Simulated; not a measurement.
Geometry optimisation: input, command and trajectory.

```yaml
crystal:
  lattice:
    - [6.2184193289, 0.0, 0.0]
    - [0.0, 3.9897834797, 0.0]
    - [0.0, 0.0, 6.4377476097]
  atoms:
    - { symbol: Sn, position: [0.8091861401, 0.75, 0.5947658918] }
    - { symbol: Sn, position: [0.1908138599, 0.25, 0.4052341082] }
    - { symbol: Sn, position: [0.6908138599, 0.25, 0.0947658918] }
    - { symbol: Sn, position: [0.3091861401, 0.75, 0.9052341082] }
    - { symbol: Pd, position: [0.9895245674, 0.75, 0.1882869882] }
    - { symbol: Pd, position: [0.0104754326, 0.25, 0.8117130118] }
    - { symbol: Pd, position: [0.5104754326, 0.25, 0.6882869882] }
    - { symbol: Pd, position: [0.4895245674, 0.75, 0.3117130118] }
basis:
  ecutwfc: 420
kpoints:
  mp_grid: { grid: [6, 10, 6] }
hamiltonian:
  xc: pbe
  dispersion: d3bj
scf:
  occupations: { method: gaussian, width: 0.1 }
output:
  forces: true
  stress: true
  eigenvalues: true
relax:
  adjacent_minimum: "off"
  f_tol: 0.005
  max_steps: 50
  cell: { stress_tol: 0.05 }
```

```bash
dft run input.yaml --threads 2 --pin off --max-ram 5120MiB --backend cpu --events-out ev --progress --plain --runs-dir out
```

The calculation used an electronic-structure code, DFT PBE+D3(BJ), scalar-relativistic, plane waves, PAW.

Of 7 frames 7 are shown, positions in Å and forces in eV/Å; the SCF threshold varies from step to step. Steps run on the plane waves of an earlier cell, with a Pulay correction in the pressure. The basis is chosen afresh for the last frame, the zero of the energies, and at times for earlier ones too; energy and pressure step there, also at an unchanged geometry. The mark taken_back stands on steps that the optimiser undid.

```xyz
8
Lattice="6.2184 0.0000 0.0000 0.0000 3.9898 0.0000 0.0000 0.0000 6.4377" Properties=species:S:1:pos:R:3:forces:R:3 pbc="T T T" step=1 free_energy_over_end_meV_per_atom=11.52 pressure_GPa=-4.25
Sn    5.0319    2.9923    3.8290    0.0029    0.0000   -0.0039
Sn    1.1866    0.9974    2.6088   -0.0029    0.0000    0.0039
Sn    4.2958    0.9974    0.6101   -0.0029    0.0000   -0.0039
Sn    1.9226    2.9923    5.8277    0.0029    0.0000    0.0039
Pd    6.1533    2.9923    1.2121    0.0026    0.0000    0.0094
Pd    0.0651    0.9974    5.2256   -0.0026    0.0000   -0.0094
Pd    3.1744    0.9974    4.4310   -0.0026    0.0000    0.0094
Pd    3.0441    2.9923    2.0067    0.0026    0.0000   -0.0094
8
Lattice="5.9456 0.0000 0.0000 0.0000 3.8651 0.0000 0.0000 0.0000 6.1720" Properties=species:S:1:pos:R:3:forces:R:3 pbc="T T T" step=2 free_energy_over_end_meV_per_atom=45.12 pressure_GPa=10.34 taken_back
Sn    4.8949    2.8988    3.6690   -0.2102    0.0000    0.1478
Sn    1.0507    0.9663    2.5030    0.2102    0.0000   -0.1478
Sn    4.0235    0.9663    0.5830    0.2102    0.0000    0.1478
Sn    1.9221    2.8988    5.5890   -0.2102    0.0000   -0.1478
Pd    5.8344    2.8988    1.1035    0.0894    0.0000   -0.0298
Pd    0.1113    0.9663    5.0685   -0.0894    0.0000    0.0298
Pd    3.0841    0.9663    4.1895   -0.0894    0.0000   -0.0298
Pd    2.8616    2.8988    1.9825    0.0894    0.0000    0.0298
8
Lattice="6.1589 0.0000 0.0000 0.0000 3.9516 0.0000 0.0000 0.0000 6.3343" Properties=species:S:1:pos:R:3:forces:R:3 pbc="T T T" step=3 free_energy_over_end_meV_per_atom=0.02 pressure_GPa=-0.76
Sn    5.0007    2.9637    3.7729    0.0098    0.0000    0.0060
Sn    1.1582    0.9879    2.5615   -0.0098    0.0000   -0.0060
Sn    4.2376    0.9879    0.6057   -0.0098    0.0000    0.0060
Sn    1.9213    2.9637    5.7286    0.0098    0.0000   -0.0060
Pd    6.0823    2.9637    1.1760    0.0050    0.0000    0.0047
Pd    0.0766    0.9879    5.1583   -0.0050    0.0000   -0.0047
Pd    3.1560    0.9879    4.3432   -0.0050    0.0000    0.0047
Pd    3.0029    2.9637    1.9912    0.0050    0.0000   -0.0047
8
Lattice="6.1506 0.0000 0.0000 0.0000 3.9445 0.0000 0.0000 0.0000 6.3035" Properties=species:S:1:pos:R:3:forces:R:3 pbc="T T T" step=4 free_energy_over_end_meV_per_atom=-0.42 pressure_GPa=0.11
Sn    4.9978    2.9584    3.7573    0.0119    0.0000    0.0075
Sn    1.1528    0.9861    2.5462   -0.0119    0.0000   -0.0075
Sn    4.2281    0.9861    0.6056   -0.0119    0.0000    0.0075
Sn    1.9225    2.9584    5.6979    0.0119    0.0000   -0.0075
Pd    6.0715    2.9584    1.1658    0.0026    0.0000    0.0052
Pd    0.0791    0.9861    5.1377   -0.0026    0.0000   -0.0052
Pd    3.1544    0.9861    4.3176   -0.0026    0.0000    0.0052
Pd    2.9962    2.9584    1.9859    0.0026    0.0000   -0.0052
8
Lattice="6.1516 0.0000 0.0000 0.0000 3.9554 0.0000 0.0000 0.0000 6.2887" Properties=species:S:1:pos:R:3:forces:R:3 pbc="T T T" step=5 free_energy_over_end_meV_per_atom=-0.43 pressure_GPa=-0.02
Sn    5.0018    2.9665    3.7550   -0.0062    0.0000   -0.0043
Sn    1.1498    0.9888    2.5337    0.0062    0.0000    0.0043
Sn    4.2256    0.9888    0.6106    0.0062    0.0000   -0.0043
Sn    1.9260    2.9665    5.6781   -0.0062    0.0000    0.0043
Pd    6.0708    2.9665    1.1613    0.0045    0.0000   -0.0006
Pd    0.0808    0.9888    5.1274   -0.0045    0.0000    0.0006
Pd    3.1566    0.9888    4.3057   -0.0045    0.0000   -0.0006
Pd    2.9950    2.9665    1.9830    0.0045    0.0000    0.0006
8
Lattice="6.1558 0.0000 0.0000 0.0000 3.9515 0.0000 0.0000 0.0000 6.2907" Properties=species:S:1:pos:R:3:forces:R:3 pbc="T T T" step=6 free_energy_over_end_meV_per_atom=-0.44 pressure_GPa=0.00
Sn    5.0036    2.9636    3.7543   -0.0002    0.0000   -0.0010
Sn    1.1522    0.9879    2.5364    0.0002    0.0000    0.0010
Sn    4.2300    0.9879    0.6090    0.0002    0.0000   -0.0010
Sn    1.9257    2.9636    5.6817   -0.0002    0.0000    0.0010
Pd    6.0762    2.9636    1.1626   -0.0006    0.0000   -0.0014
Pd    0.0796    0.9879    5.1282    0.0006    0.0000    0.0014
Pd    3.1574    0.9879    4.3079    0.0006    0.0000   -0.0014
Pd    2.9983    2.9636    1.9828   -0.0006    0.0000    0.0014
8
Lattice="6.1558 0.0000 0.0000 0.0000 3.9515 0.0000 0.0000 0.0000 6.2907" Properties=species:S:1:pos:R:3:forces:R:3 pbc="T T T" step=7 free_energy_over_end_meV_per_atom=0.00 pressure_GPa=0.02
Sn    5.0036    2.9636    3.7543   -0.0002    0.0000   -0.0009
Sn    1.1522    0.9879    2.5364    0.0002    0.0000    0.0009
Sn    4.2300    0.9879    0.6090    0.0002    0.0000   -0.0009
Sn    1.9257    2.9636    5.6817   -0.0002    0.0000    0.0009
Pd    6.0762    2.9636    1.1626   -0.0006    0.0000   -0.0015
Pd    0.0796    0.9879    5.1282    0.0006    0.0000    0.0015
Pd    3.1574    0.9879    4.3079    0.0006    0.0000   -0.0015
Pd    2.9983    2.9636    1.9828   -0.0006    0.0000    0.0015
```

It took 5.2 min on 2 threads of Arm Neoverse V1 (shared host), peak memory 1 GiB.